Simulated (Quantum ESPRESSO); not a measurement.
Crystal: SiC (Moissanite 3C).

```
Si C
1.0
     0.00000    2.17900    2.17900
     2.17900    0.00000    2.17900
     2.17900    2.17900    0.00000
Si C
1 1
Direct
  0.00000 0.00000 0.00000
  0.75000 0.75000 0.75000
```

```yaml
Program: Quantum ESPRESSO 7.5
Task: phonons
Functional: BLYP
Potentials_or_basis: GBRV 1.5 PBE
Cutoff: 612 eV
Density_cutoff: 4898 eV
k_mesh: 6 × 6 × 6, shifted
Occupations: fermi-dirac, width 0.05 eV
Spin: no spin polarisation
Mixing_beta: 0.5
Most_SCF_iterations: 120
SCF_threshold: 4e-10 Ry
```

The cell and the atoms were relaxed first, to 10.78 Å³/atom (a = 3.124 Å, b = 3.124 Å, c = 3.124 Å, α = 60.00°, β = 60.00°, γ = 60.00°), and the response was taken there.

The first run showed a gap, so the response started from a second, tighter run with fixed occupations.

The run gives a transverse optical frequency of 756 cm⁻¹, an electronic dielectric constant of 6.80 and Born charges of ±2.67 e.

**Question.** What are the longitudinal frequency and the static dielectric constant?

**Answer.** The longitudinal mode lies at 926 cm⁻¹, 170 cm⁻¹ over the transverse one, and the static constant is 10.19. The two agree with the Lyddane-Sachs-Teller relation: (926/756)² = 1.50 and 10.19/6.80 = 1.50.

Caveat: the potentials were made for another functional, which shifts forces and pressure; before the sum rule the acoustic modes lie tens of cm⁻¹ from zero, a sign that the density grid also shifts the optical modes.

The BLYP phonon run behind this took 59 s of wall time on one thread of Arm Neoverse V2. The host was shared with other jobs.
